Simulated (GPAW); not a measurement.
# SrAlSiH in GPAW: convergence with density grid spacing (A)

Input of the first run (density grid spacing (A) 0.24); the others differ in this setting and in those tied to it:

The input run.py:

```python
from ase.dft.bandgap import bandgap
from ase.io import read, write
from ase.units import GPa
from gpaw import GPAW, PW

atoms = read('POSCAR')

calc = GPAW(mode=PW(600),
            h=0.24,
            xc='PBE',
            kpts={'size': (6, 6, 4), 'gamma': True},
            occupations={'name': 'fermi-dirac', 'width': 0.05},
            nbands=20,
            convergence={'density': 1e-05, 'energy': 1e-05},
            maxiter=100,
            txt='gpaw.txt')
atoms.calc = calc
energy = atoms.get_potential_energy()
forces = atoms.get_forces()
stress = atoms.get_stress()
calc.write('gs.gpw')
write('result.traj', atoms)
print(f'Energy: {energy:.6f} eV')
print('Forces (eV/A):')
print(forces.round(4))
print('Stress (GPa):', (stress / GPa).round(3))
print('Fermi level:', round(calc.get_fermi_level(), 4), 'eV')
print(f'Gap: {bandgap(calc)[0]:.4f} eV, direct: {bandgap(calc, direct=True)[0]:.4f} eV')
```

File POSCAR:

```
SrAlSiH
1.0
    4.2293907080      0.0000000000      0.0000000000
   -2.1146953540      3.6627597956      0.0000000000
    0.0000000000      0.0000000000      4.9647840000
Sr Si Al H
1 1 1 1
Direct
    0.0000000000      0.0000000000      0.0001850000
    0.3333333333      0.6666666667      0.5547350000
    0.6666666667      0.3333333333      0.4604260000
    0.6666666667      0.3333333333      0.1076540000
```

Potentials or basis: GPAW PAW data sets (gpaw-data 1.2.1), pw.

Launch:

```console
$ OMP_NUM_THREADS=1 python run.py
```

The cell comes from a database or a generator and needn't be the stable form of this composition.

Hardware: 1 thread of Arm Neoverse V1, with other jobs on the host.

```csv
density grid spacing (A),"energy less the tightest run, at zero smearing (meV/atom)",SCF cycles,CPU time (s),peak memory (GiB)
0.24,-0.48,10,17,0.18
0.2,-0.10,10,21,0.18
0.17,-0.06,10,23,0.19
0.15,-0.03,10,37,0.2
0.13,-0.01,10,52,0.23
0.11,0.00,10,76,0.26
0.09,0.00,10,120,0.33
```

Against the tightest run, the energy stays within 1 meV/atom from 0.24 on. The tightest run that finished is the yardstick and may itself not be fully converged.
